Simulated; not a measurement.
## CuCl2 under changes of volume

One of the cells (46.505 Å³/atom); the others are scaled copies at fixed shape and fractional positions:

```
Cu Cl
1.0
    -2.25486    2.25486    6.85990
     2.25486   -2.25486    6.85990
     2.25486    2.25486   -6.85990
Cu Cl
1 2
Direct
  0.00000 0.00000 0.00000
  0.00000 0.50000 0.50000
  0.50000 0.00000 0.50000
```

Measurements of this composition are mostly on another form, of space group No. 12.

```yaml
Program: an electronic-structure code
Functional: LDA
Potentials_or_basis: built-in PAW
Cutoff: "420 eV (not typed: the program's choice for these potentials)"
k_mesh: 8 × 8 × 8
Occupations: fermi-dirac, width 0.05 eV
Spin: no spin polarisation
```

```tsv
volume (Å³/atom)	energy over the lowest point (meV/atom)	pressure (GPa)
43.714	0.00	-0.5
44.644	4.53	-1.0
45.574	11.91	-1.5
46.505	?	?
47.435	33.86	-2.2
48.365	47.88	-2.6
49.295	63.59	-2.8
```

Question: What does the run at 46.505 Å³/atom give?

Answer: Energy over the lowest point 21.78 meV/atom; pressure -1.9 GPa.

Worked out: A Birch-Murnaghan fit of order 3 (a polynomial in V^(-2/3)) to the other rows has its minimum at 42.90 Å³/atom, just outside them, with B0 = V·E''(V) = 29 GPa and B' = 4.8 at fixed shape and positions, which overstates the stiffness. It gives 21.79 meV/atom at 46.505 Å³/atom, against the run's 21.78, and -dE/dV = -1.9 GPa, against -1.9.

Energies are extrapolated to zero smearing.

Caveats: an odd number of electrons without spin polarisation forces a metal; a magnetic or distorted state may lie lower; the run has no spin polarisation; the PAW data sets come from PBE, with cores solved anew for the run's functional, which leaves a small shift of forces and pressure.

Run times: 7 timed runs behind this (LDA single point; inputs of 3 atoms) took 7.3 to 12 s of wall time each (median 7.9 s), on one thread of Intel Xeon at 2.3 GHz. Launch command: `dft run input.yaml --threads 1 --pin off --max-ram 3584MiB --backend cpu --events-out ev --progress --plain --runs-dir out`. The hosts were shared, so the times are rough. The program was a development build.
